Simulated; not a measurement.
The system is ZrSeS.

```xyz
3
Lattice="3.7500 0.0000 0.0000 -1.8750 3.2476 0.0000 0.0000 0.0000 6.2348" Properties=species:S:1:pos:R:3 pbc="T T T"
Zr    0.0000    0.0000    0.0780
Se    1.8750    1.0825    4.6972
S     0.0000    2.1651    1.4596
```

The cell comes from a database or a generator and needn't be the stable form of this composition.

Base run:

```yaml
Program: an electronic-structure code
Functional: PBEsol
Potentials_or_basis: all-electron LAPW, scalar-relativistic
Cutoff: 213 eV
Density_cutoff: 850 eV
Basis_error_allowed: 0.002 eV/atom
k_mesh: 8 × 8 × 5
Occupations: fermi-dirac, width 0.05 eV
Spin: no spin polarisation
```

Its results: band gap on the k mesh 0.65 eV, indirect (least direct gap 1.22 eV); pressure -2.4 GPa; largest force 0.176 eV/Å.

Problem. The run is repeated on the same cell with these changes: hubbard terms from none to Zr d U = 6 eV. What comes out?

Solution. Band gap on the k mesh 1.80 eV, indirect (least direct gap 2.44 eV); pressure 3.0 GPa; largest force 0.310 eV/Å.

The U term pushes filled and empty states of the shell apart.

Caveats: an odd mesh through Γ misses points on the zone boundary, where band edges often lie; this functional lacks dispersion, which binds the layers, so the pressure and a relaxed spacing across them are unreliable; U is the effective U less J, on atomic orbitals that reach past the spheres (some runs).

Not every run made on this cell is shown here.

Time and hardware: of two timed runs behind this (inputs of 3 atoms), the shorter took 18 s of wall time and the longer 27 s, on 2 threads of Intel Xeon Platinum 8259CL (Skylake/Cascade Lake). Launch command: `dft run input.yaml --threads 2 --pin off --max-ram 8192MiB --backend cpu --events-out ev --progress --plain --runs-dir out`. The hosts were shared, and the program was a development build.
